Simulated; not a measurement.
GeF2, vacancy hop by nudged elastic band

input.yaml:

```yaml
crystal:
  lattice:
    - [9.409132, 0.0, 0.0]
    - [0.0, 5.18286, 0.0]
    - [0.0, 0.0, 8.352061]
  atoms:
    - { symbol: Ge, position: [0.11934593, 0.00466866, 0.12849327] }
    - { symbol: Ge, position: [0.1341795, 0.98429616, 0.6333993] }
    - { symbol: Ge, position: [0.37268464, 0.49585701, 0.86696663] }
    - { symbol: Ge, position: [0.38199726, 0.51015052, 0.36617246] }
    - { symbol: F, position: [0.48626997, 0.07921419, 0.98359575] }
    - { symbol: F, position: [0.26494813, 0.91527196, 0.48244212] }
    - { symbol: F, position: [0.23379467, 0.41814198, 0.01845905] }
    - { symbol: F, position: [0.01314264, 0.58695433, 0.51666859] }
    - { symbol: F, position: [0.03774312, 0.24633007, 0.27814577] }
    - { symbol: F, position: [0.21736255, 0.75507912, 0.78212124] }
    - { symbol: F, position: [0.28767047, 0.24509854, 0.72287224] }
    - { symbol: F, position: [0.46378206, 0.74561399, 0.22150411] }
    - { symbol: Ge, position: [0.61918749, 0.01494478, 0.13139481] }
    - { symbol: Ge, position: [0.63364652, 0.9916654, 0.63336648] }
    - { symbol: Ge, position: [0.86453625, 0.4948138, 0.86813207] }
    - { symbol: Ge, position: [0.88316857, 0.50856366, 0.36839091] }
    - { symbol: F, position: [0.98419858, 0.08106128, 0.9814342] }
    - { symbol: F, position: [0.73778819, 0.41531666, 0.01722987] }
    - { symbol: F, position: [0.51155634, 0.59055833, 0.51914984] }
    - { symbol: F, position: [0.53146317, 0.24571335, 0.27911119] }
    - { symbol: F, position: [0.71645561, 0.75000801, 0.77930188] }
    - { symbol: F, position: [0.78078119, 0.25893146, 0.71964922] }
    - { symbol: F, position: [0.96654666, 0.75295403, 0.21812913] }
kpoints:
  mp_grid: { grid: [2, 3, 2] }
magnetization:
  spin_polarized: false
scf:
  occupations: { method: fermi_dirac, width: 0.1 }
hamiltonian:
  pseudopotentials: { kind: paw }
  xc: pbe
basis:
  ecutwfc: 420
neb:
  images: 3
  relax_end_points: true
  climbing: true
  f_tol: 0.1
  max_iterations: 40
  order_check: false
  final_atoms:
    - { symbol: Ge, position: [0.11934593, 0.00466866, 0.12849327] }
    - { symbol: Ge, position: [0.1341795, 0.98429616, 0.6333993] }
    - { symbol: Ge, position: [0.37268464, 0.49585701, 0.86696663] }
    - { symbol: Ge, position: [0.38199726, 0.51015052, 0.36617246] }
    - { symbol: F, position: [0.48626997, 0.07921419, 0.98359575] }
    - { symbol: F, position: [0.26494813, 0.91527196, 0.48244212] }
    - { symbol: F, position: [0.23379467, 0.41814198, 0.01845905] }
    - { symbol: F, position: [0.01314264, 0.58695433, 0.51666859] }
    - { symbol: F, position: [0.03774312, 0.24633007, 0.27814577] }
    - { symbol: F, position: [0.21736255, 0.75507912, 0.78212124] }
    - { symbol: F, position: [0.28767047, 0.24509854, 0.72287224] }
    - { symbol: F, position: [0.46378206, 0.74561399, 0.22150411] }
    - { symbol: Ge, position: [0.61918749, 0.01494478, 0.13139481] }
    - { symbol: Ge, position: [0.63364652, 0.9916654, 0.63336648] }
    - { symbol: Ge, position: [0.86453625, 0.4948138, 0.86813207] }
    - { symbol: Ge, position: [0.88316857, 0.50856366, 0.36839091] }
    - { symbol: F, position: [0.98419858, 0.08106128, 0.9814342] }
    - { symbol: F, position: [0.73778819, 0.41531666, 0.01722987] }
    - { symbol: F, position: [0.51155634, 0.59055833, 0.51914984] }
    - { symbol: F, position: [0.53146317, 0.24571335, 0.27911119] }
    - { symbol: F, position: [0.71645561, 0.75000801, 0.77930188] }
    - { symbol: F, position: [0.78078119, 0.25893146, 0.71964922] }
    - { symbol: F, position: [0.76226325, 0.91842157, 0.4846942] }
```

Launch command:

```bash
dft run input.yaml --threads 4 --pin off --max-ram 8192MiB --backend cpu --events-out ev --progress --plain --runs-dir out
```

Origin of the cell: a database entry, scaled a little.

The cell is 2×1×1 cells of GeF2 with one F taken out; atom 23 (F) hops into the empty site, 3.06 Å away before the end points are relaxed. All atoms were shaken by about 0.02 Å first.

Output (shortened):

```
SCF iter   1: F=—  HF=-46488.693198 eV  Δρ=3.80e-3  dr2=2.42e-1  defer=10
SCF iter   2: F=—  HF=-46488.651313 eV  Δρ=4.32e-3  dr2=9.24e-2  defer=71
SCF iter   3: F=—  HF=-46488.643002 eV  Δρ=3.33e-3  dr2=6.15e-2  defer=71
[… 6 lines left out …]
SCF iter  10: F=—  HF=-46488.630013 eV  Δρ=1.52e-5  dr2=1.21e-6  defer=51
SCF iter  11: F=—  HF=-46488.630013 eV  Δρ=7.74e-6  dr2=2.93e-7  defer=51
SCF iter  12: F=-46488.630013 eV  HF=-46488.630013 eV  Δρ=3.60e-6  dr2=5.52e-8
NEB iter   1: max|band force component| = 1.541e1 eV/Å  barrier→ = 3.3991 eV  barrier← = 3.4356 eV  Δτ_max = 0.1982 Å  (73 SCF iters)
NEB iter   2: max|band force component| = 6.474e0 eV/Å  barrier→ = 1.8031 eV  barrier← = 1.8396 eV  Δτ_max = 0.2000 Å  (43 SCF iters)
NEB iter   3: max|band force component| = 2.873e0 eV/Å  barrier→ = 1.2514 eV  barrier← = 1.2878 eV  Δτ_max = 0.2000 Å  (39 SCF iters)
NEB iter   4: max|band force component| = 7.545e-1 eV/Å  barrier→ = 1.0238 eV  barrier← = 1.0603 eV  Δτ_max = 0.2000 Å  (41 SCF iters)
NEB iter   5: max|band force component| = 4.553e-1 eV/Å  barrier→ = 0.9163 eV  barrier← = 0.9528 eV  CI = image 2  Δτ_max = 0.1977 Å  (41 SCF iters)
NEB iter   6: max|band force component| = 4.224e-1 eV/Å  barrier→ = 0.8551 eV  barrier← = 0.8916 eV  CI = image 2  Δτ_max = 0.2000 Å  (39 SCF iters)
NEB iter   7: max|band force component| = 2.941e-1 eV/Å  barrier→ = 0.8442 eV  barrier← = 0.8807 eV  CI = image 2  Δτ_max = 0.2000 Å  (39 SCF iters)
NEB iter   8: max|band force component| = 3.329e-1 eV/Å  barrier→ = 0.8002 eV  barrier← = 0.8367 eV  CI = image 2  Δτ_max = 0.2000 Å  (39 SCF iters)
NEB iter   9: max|band force component| = 3.316e-1 eV/Å  barrier→ = 0.7907 eV  barrier← = 0.8272 eV  CI = image 2  Δτ_max = 0.0996 Å  (35 SCF iters)
NEB iter  10: max|band force component| = 2.636e-1 eV/Å  barrier→ = 0.7891 eV  barrier← = 0.8256 eV  CI = image 2  Δτ_max = 0.1003 Å  (37 SCF iters)
[… 2 lines left out …]
NEB iter  13: max|band force component| = 1.520e-1 eV/Å  barrier→ = 0.7480 eV  barrier← = 0.7845 eV  CI = image 2  Δτ_max = 0.2000 Å  (38 SCF iters)
NEB iter  14: max|band force component| = 1.277e-1 eV/Å  barrier→ = 0.7413 eV  barrier← = 0.7778 eV  CI = image 2  Δτ_max = 0.0531 Å  (37 SCF iters)
NEB iter  15: max|band force component| = 6.029e-2 eV/Å  barrier→ = 0.7299 eV  barrier← = 0.7664 eV  CI = image 2  Δτ_max = 0.0821 Å  (35 SCF iters)
NEB iter  16: max|band force component| = 1.691e-1 eV/Å  barrier→ = 0.7186 eV  barrier← = 0.7551 eV  CI = image 2  Δτ_max = 0.0805 Å  (12 SCF iters)
NEB iter  17: max|band force component| = 9.173e-2 eV/Å  barrier→ = 0.7102 eV  barrier← = 0.7467 eV  CI = image 2  Δτ_max = 0.1013 Å  (37 SCF iters)
NEB iter  18: max|band force component| = 2.707e-1 eV/Å  barrier→ = 0.6991 eV  barrier← = 0.7356 eV  CI = image 2  Δτ_max = 0.1286 Å  (13 SCF iters)
NEB iter  19: max|band force component| = 2.539e-1 eV/Å  barrier→ = 0.7068 eV  barrier← = 0.7433 eV  CI = image 2  Δτ_max = 0.1703 Å  (39 SCF iters)
NEB iter  20: max|band force component| = 1.684e-1 eV/Å  barrier→ = 0.7062 eV  barrier← = 0.7427 eV  CI = image 2  Δτ_max = 0.0681 Å  (42 SCF iters)
NEB iter  21: max|band force component| = 1.650e-1 eV/Å  barrier→ = 0.6957 eV  barrier← = 0.7321 eV  CI = image 2  Δτ_max = 0.0558 Å  (37 SCF iters)
NEB iter  22: max|band force component| = 7.902e-2 eV/Å  barrier→ = 0.6846 eV  barrier← = 0.7210 eV  CI = image 2  Δτ_max = 0.0000 Å  (37 SCF iters)
--- NEB band (5 images, 22 band iterations, 801 SCF iterations, 290 more in tests of the images' electronic states and relaxations of end points) ---
  forward barrier  = 0.684574 eV
  backward barrier = 0.721038 eV
  lagrangian_above_aufbau_ev (what the smearing adds, to first order; not taken off the barriers): saddle image -0.078161 eV, end points -0.117740 and -0.080866 eV
  climbing image's point = of an order that was not read
  energies are F+E_penalty+E_count in eV, relative to image 0
  image     s (Å)  Δ vs image 0  max|band force component| (eV/Å)
      0    0.0000      0.000000                                 —
      1    1.6992      0.480698                          2.861e-2
  *   2    3.3986      0.684574                          7.902e-2
      3    4.8781      0.306350                          2.154e-2
      4    6.3576     -0.036464                                 —
```

The converged band:

```json
{"image": "0", "path over all atoms (Å)": "0.00", "ΔF (eV)": "0.000", "F x": "8.74", "y": "4.11", "z (Å)": "2.08"}
{"image": "1", "path over all atoms (Å)": "1.70", "ΔF (eV)": "0.481", "F x": "7.95", "y": "4.25", "z (Å)": "2.61"}
{"image": "2", "path over all atoms (Å)": "3.40", "ΔF (eV)": "0.685", "F x": "7.27", "y": "4.07", "z (Å)": "3.55"}
{"image": "3", "path over all atoms (Å)": "4.88", "ΔF (eV)": "0.306", "F x": "7.33", "y": "4.60", "z (Å)": "3.92"}
{"image": "4", "path over all atoms (Å)": "6.36", "ΔF (eV)": "-0.036", "F x": "7.25", "y": "4.74", "z (Å)": "3.83"}
```

Highest image (2), forces in eV/Å:

```xyz
23
Lattice="9.409 0.000 0.000 0.000 5.183 0.000 0.000 0.000 8.352" Properties=species:S:1:pos:R:3:forces:R:3 pbc="T T T" image=2
Ge    1.310    0.293    0.755   -0.002   -0.008   -0.015
Ge    1.132    4.791    5.105   -0.029   -0.010   -0.050
Ge    3.785    2.109    6.959   -0.079    0.003    0.015
Ge    3.487    2.628    3.104    0.008    0.008    0.017
F     4.544    0.436    8.130    0.002   -0.010   -0.016
F     2.316    4.414    3.654   -0.011    0.005    0.019
F     2.320    1.831    0.041    0.014    0.034   -0.003
F     0.068    2.907    4.476    0.052    0.023    0.032
F     0.656    1.345    2.105    0.007   -0.011    0.008
F     2.001    3.668    6.296    0.018   -0.027    0.020
F     2.798    1.031    5.789    0.055    0.021    0.042
F     4.355    3.814    1.762   -0.026   -0.010    0.004
Ge    5.801   -0.079    1.163    0.021    0.018   -0.023
Ge    6.268    5.737    5.274    0.025   -0.050    0.003
Ge    8.343    2.766    7.724    0.015   -0.031    0.009
Ge    7.998    2.352    3.416   -0.039   -0.024   -0.049
F     9.235    0.874    7.972    0.005    0.007    0.016
F     6.938    2.269    0.452   -0.026   -0.017    0.001
F     4.651    3.104    4.444   -0.010   -0.011   -0.020
F     5.117    1.150    2.419    0.012   -0.016    0.002
F     6.935    4.494    6.468    0.003    0.040   -0.029
F     7.494    1.905    6.243   -0.003    0.032    0.001
F     7.266    4.074    3.545   -0.015    0.032    0.016
```

Barrier of this path: 0.68 eV forwards, 0.72 eV backwards, after 22 band iterations.

Caveats: no moments, though an odd count or open d shells may carry them; the highest image isn't shown to be the top of the path; the k mesh is coarse if the cell is a metal; a small cell with a neutral vacancy and no spin, whose shape can make like sites unlike; the cell is held at a rescaled volume, and strain moves barriers; the hop was drawn among near neighbours and need not be the easiest path; few images and a loose tolerance, and neither the top nor the ends were tested for their order; another atom moves far along the path.

It ran for 24 min on 4 threads of Arm Neoverse V1 (shared host), peak memory 2.3 GiB, from the program's own first density.
